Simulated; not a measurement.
Runs of the program on FeO (Wuestite). Symmetry: R-3m, No. 166, trigonal system. The conventional cell has a = 3.038 Å, b = 3.038 Å, c = 7.559 Å, α = 90.00°, β = 90.00°, γ = 120.00°. Around Fe (site symmetry -3m) lie 6 O at 2.16 Å. O (site symmetry -3m) is surrounded by 6 Fe at 2.16 Å.

```tsv
level	cell	pressure (GPa)	moment (μB)
PBEsol	as given	-9.5	4.00
LDA	as given	(a)	4.00
r2SCAN	as given	-5.3	4.00
PBEsol	strain_z = 0	-9.5	4.00
```

Alike in all rows: task band structure; potentials or basis all-electron LAPW, scalar-relativistic; spin collinear, ferromagnetic start; k mesh 11 × 11 × 11; cutoff (eV) 348; smearing fermi-dirac 0.05 eV; basis error allowed 0.001 eV/atom.

Q: Fill in the values left out.

A: (a) -16.4.

Caveats: a cell with one magnetic atom can't hold antiferromagnetic order, which such compounds often take.

Runs at the PBE level aren't shown here.

Time and hardware: 4 timed runs behind this (inputs of 2 atoms) took 16 s to 3.9 min of wall time each, on 2 threads of AMD EPYC 7R13 (Zen 3) or Intel Xeon 6975P-C (Granite Rapids). The hosts were shared with other jobs. The program was a development build.
